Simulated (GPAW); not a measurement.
Crystal: TiSe2.

```
Se Ti
1.0
     3.53600    0.00000    0.00000
    -1.76800    3.06227    0.00000
     0.00000    0.00000    6.00400
Se Ti
2 1
Cartesian
  1.7680 1.0208 4.4718
  0.0000 2.0415 1.5322
  0.0000 0.0000 0.0000
```

- Program: GPAW 26.7.0
- Task: relaxation of cell and atoms
- Functional: RPBE
- Dispersion: D3(BJ)
- Potentials or basis: the program's PAW data sets (release 1.2.1) made for this functional
- Cutoff: 600 eV
- Basis: pw
- k mesh: 6 × 6 × 3
- Occupations: fermi-dirac, width 0.05 eV
- Spin: no spin polarisation

At the start: pressure -13.7 GPa; volume 21.67 Å³/atom.

Task: How do energy, volume and symmetry change on relaxing?

Result: Over 10 steps the energy falls by 334.1 meV/atom and the volume is 15.72 Å³/atom (-27.5 %); space group P-3m1 (No. 164, to 0.05 Å).

The path:
```
step  energy change (eV)  largest force (eV/Å)  pressure (GPa)  volume (Å³)
   1              0.0000                0.2763          -13.65        65.01
   2             -0.1402                0.0402          -11.90        63.32
   3             -0.5102                2.0346            1.94        54.09
   4             -0.5959                1.7139            0.41        53.85
   5             -0.9599                0.1996           -1.26        47.79
   6             -0.9671                0.0099           -0.60        46.81
   7             -0.9706                0.0054           -0.50        46.81
   8             -0.9980                0.0852            0.54        46.66
   9             -1.0027                0.0109           -0.10        47.25
  10             -1.0024                0.0000           -0.01        47.15
```

Final structure:
```xyz
3
Lattice="3.1551 0.0000 0.0000 -1.5776 2.7324 0.0000 0.0000 0.0000 5.4693" Properties=species:S:1:pos:R:3 pbc="T T T"
Se    1.5776    0.9108    3.8480
Se    0.0000    1.8216    1.6213
Ti    0.0000    0.0000    0.0000
```

Caveat: the real-space grid changes only in steps as the cell moves; the volume moved by over 15 % at a fixed basis, so the end points are rough; the volume moved by -27 % from the deposited cell, more than functionals usually miss.

The RPBE+D3(BJ) cell relaxation behind this (3 atoms in its input) took 2.3 min (wall time) on one thread of Arm Neoverse V1. The host was shared with other jobs.
